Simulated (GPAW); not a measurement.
## ScAg in GPAW: convergence with convergence criteria

Crystal: ScAg.

```
CELL_PARAMETERS angstrom
3.41200 0.00000 0.00000
0.00000 3.41200 0.00000
0.00000 0.00000 3.41200
ATOMIC_POSITIONS crystal
Ag 0.00000 0.00000 0.00000
Sc 0.50000 0.50000 0.50000
```

```yaml
Program: GPAW 26.7.0
Task: convergence study
Functional: PBE
Potentials_or_basis: GPAW PAW data sets (gpaw-data 1.2.1)
Cutoff: 600 eV
Basis: pw
k_mesh: 8 × 8 × 8
Occupations: fermi-dirac, width 0.05 eV
Spin: no spin polarisation
```

These are the settings of the first run; the series varies convergence criteria, with any setting tied to it.

Hardware: 1 thread of Arm Neoverse V1 (shared host).

| convergence criteria | energy less the tightest run, at zero smearing (meV/atom) | SCF cycles | CPU time (s) | peak memory (GiB) |
| --- | --- | --- | --- | --- |
| density=0.001 energy=0.01 eigenstates=0.0001 | -0.01 | 7 | 15 | 0.16 |
| default | 0.00 | 9 | 19 | 0.16 |
| density=1e-05 energy=1e-05 | 0.00 | 10 | 20 | 0.16 |
| density=1e-05 forces=0.0001 | 0.00 | 11 | 21 | 0.16 |
| density=1e-06 energy=1e-06 eigenstates=1e-10 | 0.00 | 11 | 23 | 0.16 |

Against the tightest run, the energy stays within 1 meV/atom from density=0.001 energy=0.01 eigenstates=0.0001 on. The tightest run that finished is the yardstick and may itself not be fully converged.
